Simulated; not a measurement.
# Ni3Se2: response to equal strain of all cell vectors

A series on Ni3Se2: equal strain of all cell vectors, -2 to +2 %; the shape is held and the atoms relax. Wanted: energy, stress and any gap along the series.

Method: DFT PBEsol, scalar-relativistic, plane waves, PAW.

## Step 1: The system as given

Symmetry: R32, No. 155, trigonal system. Conventional cell: a = 5.936 Å, b = 5.936 Å, c = 7.123 Å, α = 90.00°, β = 90.00°, γ = 120.00°. Ni (site symmetry 2) has 4 Se at 2.34 to 2.36 Å and 4 Ni at 2.53 to 2.54 Å in its first shell of neighbours. Se (site symmetry 3) has 6 Ni at 2.34 to 2.36 Å in its first shell of neighbours.

Structure file:

```
CELL_PARAMETERS angstrom
2.96815 1.71366 2.37450
-2.96815 1.71366 2.37450
0.00000 -3.42732 2.37450
ATOMIC_POSITIONS crystal
Ni 0.00000 0.24726 0.75274
Ni 0.75274 0.00000 0.24726
Ni 0.24726 0.75274 0.00000
Se 0.26008 0.26008 0.26008
Se 0.73992 0.73992 0.73992
```

This cell was relaxed beforehand with the same method: volume 14.49 Å³/atom, gap on the mesh none (metal).

The unstrained cell comes from an earlier run at this level (5 atoms, E(σ→0) -28264.8589 eV, gap none (metal)).

## Step 2: The cell strained by -1.0 %

input.yaml

```yaml
crystal:
  lattice:
    - [2.9384642167, 1.6965231065, 2.350751177]
    - [-2.9384642167, 1.6965231065, 2.350751177]
    - [0.0, -3.393046213, 2.3507511771]
  atoms:
    - { symbol: Ni, position: [0.0, 0.2472634175, 0.7527365825] }
    - { symbol: Ni, position: [0.7527365825, 0.0, 0.2472634175] }
    - { symbol: Ni, position: [0.2472634175, 0.7527365825, 0.0] }
    - { symbol: Se, position: [0.2600779677, 0.2600779677, 0.2600779677] }
    - { symbol: Se, position: [0.7399220323, 0.7399220323, 0.7399220323] }
basis:
  ecutwfc: 420
kpoints:
  mp_grid: { grid: [12, 12, 12] }
hamiltonian:
  xc: pbesol
scf:
  occupations: { method: gaussian, width: 0.1 }
output:
  forces: true
  stress: true
  eigenvalues: true
relax:
  adjacent_minimum: "off"
  f_tol: 0.008
  max_steps: 40
```

The run is started by

```bash
$ dft run input.yaml --threads 1 --pin off --max-ram 2560MiB --backend cpu --events-out ev --progress --plain --runs-dir out
```

The session goes on with these runs: the cell strained by +1.0 %; strain -2.0 %; the cell strained by +2.0 %.

Before running it: what results should come out? Wanted: (1/V) d²E/dε² at zero strain, cubic fit.

**Answer**, as computed:

| quantity | value |
| --- | --- |
| largest energy cost | 22.3 meV/atom at -2.0 % |
| (1/V) d²E/dε² at zero strain, cubic fit | 1137 GPa |

What this shows: The curvature of the energy, 1137 GPa, is nine times the bulk modulus at fixed shape. Compression by 2 % costs 22.3 meV/atom and stretching 18.8. The final runs have no spin polarisation, so a magnetic state may lie lower.

Wall-clock times with 5 atoms in the input: PBEsol single point, 59 s on one thread of Arm Neoverse V2; PBEsol relaxation (4 runs), 3.5 to 3.8 min each on one thread of Arm Neoverse V2; PBEsol cell relaxation, 11 min on one thread of Arm Neoverse V1. Each time covers all that its run computed. The hosts were shared, and the program was a development build.
